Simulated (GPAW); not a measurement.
Si, 4 atoms in the cell. Symmetry: Fmmm, No. 69, orthorhombic system. Conventional cell: a = 4.845 Å, b = 5.320 Å, c = 9.286 Å, α = 90.00°, β = 90.00°, γ = 90.00°. Around Si (site symmetry mm2) lie 6 Si at 2.48 to 2.72 Å. Si (site symmetry m2m) is surrounded by 5 Si at 2.42 to 2.51 Å. This isn't the form of Si at room conditions, which is diamond.

| Quantity | Value |
| --- | --- |
| Program | GPAW 26.7.0 |
| Task | single point |
| Functional | TB-mBJ |
| Potentials or basis | GPAW PAW data sets for LDA (gpaw-data 1.2.1) |
| Cutoff | 600 eV |
| Basis | pw |
| k mesh | 8 × 8 × 8 |
| Occupations | fermi-dirac, width 0.05 eV |
| Spin | no spin polarisation |
| Maxiter | 150 |

Potentials or basis: GPAW PAW data sets for LDA (gpaw-data 1.2.1), pw.

Run with:

```sh
$ OMP_NUM_THREADS=1 python run.py
```

Hardware: 1 thread of Arm Neoverse V1, with other jobs on the host.

Task: How long does it take, and how much memory?

Result: It took 3.6 min on 1 thread of Arm Neoverse V1, on a shared host, peak memory 0.3 GiB. Counts: scf iterations 24.
